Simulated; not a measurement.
## Sr4Tl2CO9 — 17O NMR of the central transition

Cell: a Materials Project structure (computed, not necessarily an observed phase), taken as it stands.

Space group Imm2 (No. 44); a = 5.1299, b = 19.0862, c = 5.0833 Å.

```
site  Wyckoff  site symmetry       x       y       z
 Sr1       4d            m..  0.5000  0.1113  0.0110
 Sr2       4d            m..  0.0000  0.1134  0.5255
  Tl       4d            m..  0.0000  0.2526  0.0100
   C       2a            mm2  0.0000  0.0000  0.0217
  O8       4d            m..  0.0000  0.1415  0.0161
 O10       4d            m..  0.5000  0.2495  0.0076
 O12       4d            m..  0.0000  0.6346  0.0094
 O14       4c            .m.  0.7188  0.5000  0.3925
 O16       2a            mm2  0.0000  0.0000  0.2772
```

One atom of each set is listed; the run and its k-mesh use a cell of 16 atoms with edges of 10.20, 10.20, 10.20 Å.

The numbers come from a DFT calculation (r2SCAN, plane waves and PAW, scalar-relativistic, 500 eV cutoff, Γ-centred 6×6×6 k-points, Fermi–Dirac smearing 0.02 eV).

17O has I = 5/2 and Q = -25.58 mb (Pyykkö 2018); at 7.05 T its Larmor frequency is ν₀ = 40.7 MHz. Only the quadrupole interaction is simulated: positions count from each site's isotropic chemical shift, and shift anisotropy, dipolar and J coupling are left out.

(1) Simulate the second-order pattern (static powder, Gaussian broadening 5 kHz) of site O14 (1 C at 1.30 Å; also 4 Sr at 2.64–3.07 Å).

Results:

(1) The calculation gives C_Q = 7.46 MHz and η = 0.97, so ν_Q = 1.12 MHz and the centre of gravity lies at -265 ppm (-10.8 kHz).

```csv
offset (kHz),height
-59.29,0
-56.94,2
-54.59,9
-52.24,19
-49.90,24
-47.55,25
-45.20,26
-42.85,27
-40.50,28
-38.15,29
-35.81,30
-33.46,31
-31.11,32
-28.76,33
-26.41,34
-24.06,36
-21.72,38
-19.37,40
-17.02,42
-14.67,45
-12.32,49
-9.97,54
-7.63,60
-5.28,70
-2.93,86
-0.58,100
1.77,96
4.12,78
6.46,56
8.81,38
11.16,30
13.51,27
15.86,25
18.21,24
20.55,23
22.90,21
25.25,17
27.60,8
29.95,2
32.30,0
```

The largest force is 0.8 eV/Å, so the atoms aren't at the calculated equilibrium and relaxing them would move these values. Without spin–orbit coupling the gradients at and beside Tl can be off by some per cent, at some sites by more.

Timing: the run behind this (16 atoms in its input) took 4.6 min on one thread of Arm Neoverse V1. The command was `dft run input.yaml --threads 1 --pin off --max-ram 2560MiB --backend cpu --events-out ev --progress --plain --runs-dir out`. The host was shared, and the program was a development build.
